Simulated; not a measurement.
# Structure optimisation: beryllium, hcp

Method: DFT, BLYP, plane waves (420 eV) with PAW, scalar-relativistic. The PAW files were generated under PBE, with cores re-solved for the functional.

k-point mesh 16×16×9, Fermi-Dirac smearing 0.1 eV, no spin polarisation. Cell and atoms relax.

Starting structure:

```
Be
1.0
     2.28660    0.00000    0.00000
    -1.14330    1.98025    0.00000
     0.00000    0.00000    3.58330
Be
2
Cartesian
  0.0000 1.3202 0.8958
  1.1433 0.6601 2.6875
```

Question: The pressure at the start is -2.7 GPa. By how much does the volume change?

Answer: From 8.11 to 7.93 Å³ per atom, -2.2 %. The final cell has a = 2.272 Å, c = 3.548 Å (c/a = 1.561).

Question: How much energy does the relaxation gain?

Answer: 1.7 meV per atom.

Time and hardware: a run of the BLYP relaxation behind this (2 atoms in its input) took 2.3 s of wall time on 4 threads (processor not recorded). The program was a development build.
